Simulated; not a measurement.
**Zr3N4, one structure, two calculations**

Cell: an entry of the Crystallography Open Database (COD), its atoms then relaxed with PBE in this cell.

```cif
data_Zr3N4
_symmetry_space_group_name_H-M 'I-43d'
_symmetry_Int_Tables_number 220
_cell_length_a 6.7400
_cell_length_b 6.7400
_cell_length_c 6.7400
_cell_angle_alpha 90.000
_cell_angle_beta 90.000
_cell_angle_gamma 90.000
loop_
_atom_site_label
_atom_site_type_symbol
_atom_site_symmetry_multiplicity
_atom_site_Wyckoff_symbol
_atom_site_fract_x
_atom_site_fract_y
_atom_site_fract_z
Zr Zr 12 a 0.3750 0.0000 0.2500
N N 16 c 0.0687 0.0687 0.0687
```

One atom of each set is listed; the run and its k-mesh use a cell of 14 atoms with edges of 5.84, 5.84, 5.84 Å.

First run. All values are calculated (DFT, PBE, plane waves and PAW, scalar-relativistic, 420 eV cutoff, Γ-centred 6×6×6 k-points, Fermi–Dirac smearing 0.02 eV), not measured.

| site | V_zz (10²¹ V/m²) | η |
| --- | --- | --- |
| Zr | 9.98 | 0.00 |
| N | 0.57 | 0.00 |

Second run. The same atoms and settings, except that the functional is PBEsol.

Task: Given the first result, estimate the second.

Result: 

```json
{"site": "Zr", "V_zz": "9.97", "η": "0.00", "change of V_zz": "-0.01"}
{"site": "N", "V_zz": "0.55", "η": "0.00", "change of V_zz": "-0.02"}
```

No V_zz moves by more than 0.03. In per cent, |V_zz| changes by 0 on Zr, -4 on N (all sites that start above 0.5).

Without spin–orbit coupling (the program notes it for Zr) the gradients can shift by some per cent, and by up to a factor of two, as the program warns. With a gap of 0.7 eV on this mesh, small gradients can still move by 0.1 × 10²¹ V/m² or more as the k-mesh gets denser.

Timing: of two timed runs behind this (inputs of 14 atoms), the shorter needed 6.1 s of wall time and the longer 18 s, on 4 threads of Intel Xeon Platinum 8259CL (Skylake/Cascade Lake). Launch command: `dft run input.yaml --threads 4 --pin off --max-ram 8192MiB --backend cpu --events-out ev --progress --plain --runs-dir out`. The hosts were shared, and the program was a development build.
